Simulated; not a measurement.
Ni:

```
CELL_PARAMETERS angstrom
-1.38372 1.38372 1.38372
1.38372 -1.38372 1.38372
1.38372 1.38372 -1.38372
ATOMIC_POSITIONS crystal
Ni 0.00000 0.00000 0.00000
```

This isn't the form of Ni at room conditions, which is fcc.

Base run:

| Item | Value |
| --- | --- |
| Program | unnamed code |
| Functional | r2SCAN |
| Potentials or basis | all-electron LAPW, scalar-relativistic |
| Cutoff | 339 eV (chosen from the basis error) |
| Basis error allowed | 0.001 eV/atom |
| k mesh | 13 × 13 × 13 |
| Occupations | fermi-dirac, width 0.05 eV |
| Spin | collinear spin, ferromagnetic start |
| Starting moments | [1.0] μB |

Its results: pressure -0.3 GPa; net moment 0.65 μB per cell; site moments Ni +0.69 μB.

**Question.** The run is repeated on the same cell with these changes: functional from r2SCAN to PBEsol. What comes out?

**Answer.** Pressure -2.4 GPa; net moment 0.59 μB per cell; site moments Ni +0.61 μB.

Wall time of the runs: PBEsol band structure, 6.7 s; r2SCAN band structure, 16 s. They ran on 2 threads of Arm Neoverse V2. This isn't a like-for-like benchmark. The hosts were shared with other jobs. The program was a development build.
